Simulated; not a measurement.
**ScH2 under strain**

Method: DFT r2SCAN, scalar-relativistic, plane waves, PAW. (500 eV cutoff, 10×10×8 k-mesh, Gaussian smearing of 0.10 eV, no spin polarisation)

Reference structure (relaxed):

```yaml
crystal:
  lattice:
    - [2.38172, 2.38172, 0.00000]
    - [-2.38172, 2.38172, 0.00000]
    - [0.00000, 0.00000, 4.76343]
  atoms:
    - { symbol: Sc, position: [0.00000, 0.00000, 0.00000] }
    - { symbol: Sc, position: [0.50000, 0.50000, 0.50000] }
    - { symbol: H, position: [0.00000, 0.50000, 0.75000] }
    - { symbol: H, position: [0.50000, 0.00000, 0.75000] }
    - { symbol: H, position: [0.50000, 0.00000, 0.25000] }
    - { symbol: H, position: [0.00000, 0.50000, 0.25000] }
```

Deformation: uniaxial strain along a, with the lengths of b and c and the atoms relaxed and the angles held, all within the symmetry that the strain leaves. Energies are extrapolated to zero smearing.

```tsv
strain (%)	ΔE (meV/atom)	a (Å)	b (Å)	c (Å)
-4.5	10.7	3.217	3.373	4.848
-3.0	4.6	3.267	3.371	4.820
-1.5	1.1	3.318	3.369	4.792
+0.0	0.0	3.368	3.368	4.763
+1.5	1.1	3.419	3.366	4.738
+3.0	4.3	3.469	3.363	4.714
+4.5	9.5	3.520	3.360	4.694
```

(1) What stiffness (1/V) d²E/dε² at zero strain does a cubic fit over all points give?

(2) How does the free axis b answer a small strain?

## Answers

(1) A cubic fit gives (1/V) d²E/dε² = 178 GPa at zero strain (Young's modulus along this axis, angles held).

(2) Between the innermost points its strain is -0.03 times the applied one.

Wall-clock times with 6 atoms in the input, where recorded: r2SCAN single point, 11 s; r2SCAN cell relaxation (6 runs), 67 s to 1.9 min each. They ran on one thread (processor not recorded). Launch command of the longest: `dft run input.yaml --threads 1 --pin off --max-ram 1331MiB --backend cpu --events-out ev --progress --plain --runs-dir out`. Each time covers all that its run computed. The program was a development build.
